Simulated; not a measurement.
# Ta-181 nuclear quadrupole resonance in KNaLaTaO₅

Cell: a computed structure from the Materials Project (it need not be an observed phase), atoms as given.

Space group P4/nmm:1 (No. 129); a = 5.8491, c = 8.3603 Å.

| site | Wyckoff | site symmetry | x | y | z |
| --- | --- | --- | --- | --- | --- |
| K | 2a | -4m2 | 0.5000 | 0.5000 | 0.0000 |
| Na | 2c | 4mm | 0.5000 | 0.0000 | 0.2411 |
| La | 2b | -4m2 | 0.5000 | 0.5000 | 0.5000 |
| Ta | 2c | 4mm | 0.0000 | 0.5000 | 0.2540 |
| O9 | 2c | 4mm | 0.0000 | 0.5000 | 0.0319 |
| O10 | 8j | ..m | 0.7716 | 0.2716 | 0.3247 |

One atom of each set is listed.

Computed with an electronic-structure code: DFT, r2SCAN, plane waves and PAW, scalar-relativistic, 500 eV cutoff, Γ-centred 4×4×3 k-points, Fermi–Dirac smearing 0.02 eV.

Ta-181: I = 7/2, Q = 3170 mb (year-2017 value). Static lattice, zero field.

(1) The simulated lines lie at 117.9, 235.8, 353.7 MHz. What are |C_Q|, η and |V_zz| at Ta?

## Answers

(1) For I = 7/2 and η = 0 the lines are |C_Q|/14 times 1, 2 and 3; η shifts the lowest up most. Here |C_Q| = 1650 MHz, η = 0.00 and |V_zz| = 21.5 × 10²¹ V/m². The calculation gives V_zz positive; the lines don't show the sign. The site has 5 O at 1.86–1.98 Å.

An axis of threefold or higher order runs through Ta, so V_zz lies along it and η is zero.

The largest force is 0.6 eV/Å, so the atoms aren't at the calculated equilibrium and relaxing them would move these values. Without spin–orbit coupling the gradients at and beside Ta can be off by some per cent, at some sites by more. With these PAW files V_zz is typically within 2 to 3 % of all-electron values, but misses above 10 % occur on Ta.

Hardware: 1 thread of Arm Neoverse V2 (aarch64; 8 cores open to the job, memory cap 2.5 GiB, no GPU), a shared host with a load of 0.3 a core. Wall time 59 s, CPU time 59 s, peak memory 1.2 GiB.
